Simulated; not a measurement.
## Energy landscape near a Ti3Au structure

These are results of DFT PBE, scalar-relativistic, plane waves, PAW, not measurements.

Settings: cutoff 420 eV, Γ-centred mesh 10×10×10 on the computed 4-atom cell, Gaussian smearing of 0.10 eV; no spin polarisation.

Reference cell:

```xyz
4
Lattice="4.1470 0.0000 0.0000 0.0000 4.1470 0.0000 0.0000 0.0000 4.1470" Properties=species:S:1:pos:R:3 pbc="T T T"
Ti    0.0000    2.0735    2.0735
Ti    2.0735    0.0000    2.0735
Ti    2.0735    2.0735    0.0000
Au    0.0000    0.0000    0.0000
```

Each variant moves atoms of this cell by the vectors given, if any (Å), and then applies a symmetric strain (tensor components, Cartesian axes). The reference cell isn't relaxed at this level. Energies are per atom at zero smearing, counted from the lowest variant. Pressure is positive in compression.

1. strain (xx yy zz yz xz xy, %) 2.43 2.43 2.43 0.00 0.00 0.00
2. strain (xx yy zz yz xz xy, %) 2.31 2.31 2.31 0.00 0.00 0.00
3. strain (xx yy zz yz xz xy, %) 3.10 3.10 3.10 0.00 0.00 0.00
4. strain (xx yy zz yz xz xy, %) 4.08 4.08 4.08 0.00 0.00 0.00
5. strain (xx yy zz yz xz xy, %) -3.05 -3.05 -3.05 0.00 0.00 0.00

| variant | ΔE (meV/atom) | P (GPa) | largest force (eV/Å) | gap on mesh (eV) | space group |
| --- | --- | --- | --- | --- | --- |
| 1 | 91.5 | -12.71 | 0.00 | 0 | Pm-3m |
| 2 | 86.1 | -12.45 | 0.00 | 0 | Pm-3m |
| 3 | ? | ? | ? | ? | ? |
| 4 | 176.0 | -15.77 | 0.00 | 0 | Pm-3m |
| 5 | 0.0 | 5.64 | 0.00 | 0 | Pm-3m |

**Question.** Give the withheld rows.

**Answer.**
| variant | ΔE (meV/atom) | P (GPa) | largest force (eV/Å) | gap on mesh (eV) | space group |
| --- | --- | --- | --- | --- | --- |
| 3 | 123.5 | -14.06 | 0.00 | 0 | Pm-3m |

Spin-orbit coupling is left out, which matters for the bands of heavy elements.

Cost: 5 timed runs behind this (PBE single point; inputs of 4 atoms) needed 19 to 37 s of wall time each (median 23 s), on one thread (processor not recorded). Launch command: `dft run input.yaml --threads 1 --pin off --max-ram 1331MiB --backend cpu --events-out ev --progress --plain --runs-dir out`. The program was a development build.
